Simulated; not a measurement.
# Cu: the effect of target pressure

Crystal: Cu.

```
Cu
1.0
     0.00000    1.80750    1.80750
     1.80750    0.00000    1.80750
     1.80750    1.80750    0.00000
Cu
1
Direct
  0.00000 0.00000 0.00000
```

Alike in all runs:

| Quantity | Value |
| --- | --- |
| Program | unnamed code |
| Task | relaxation of cell and atoms |
| Functional | r2SCAN |
| Potentials or basis | built-in PAW |
| Cutoff | 500 eV (not typed: the program's choice for these potentials) |
| k mesh | 13 × 13 × 13 |
| Occupations | fermi-dirac, width 0.05 eV |
| Spin | no spin polarisation |

Each run relaxes the cell or the atoms first.

| target pressure | relaxed volume (Å³/atom) |
| --- | --- |
| 0 GPa | 11.43 |
| 2 GPa | ? |
| 5 GPa | 11.11 |
| 10 GPa | 10.84 |
| 20 GPa | 10.39 |
| 30 GPa | 10.02 |

What does the run with target pressure 2 GPa give?

Relaxed volume 11.30 Å³/atom.

Worked out: In Murnaghan's law V^(-B') rises as a straight line in P. The other rows fit best with B' = 4.5, V0 = 11.43 Å³/atom and B0 = 167 GPa, which gives 11.30 Å³/atom at 2 GPa, against the run's 11.30.

Caveats: the plane-wave basis is chosen anew once the cell has moved, so the energies of steps on either side of that aren't comparable; the PAW data sets come from PBE, with cores solved anew for the run's functional, which leaves a small shift of forces and pressure; the volume moved by over 15 % (some runs).

Time and hardware: 6 timed runs behind this (r2SCAN cell relaxation) needed 5.1 to 8.5 s of wall time each (median 7.6 s), on 2 threads of Arm Neoverse V2. Launch command: `dft run input.yaml --threads 2 --pin off --max-ram 5632MiB --backend cpu --events-out ev --progress --plain --runs-dir out`. The hosts were shared with other jobs. The program was a development build.
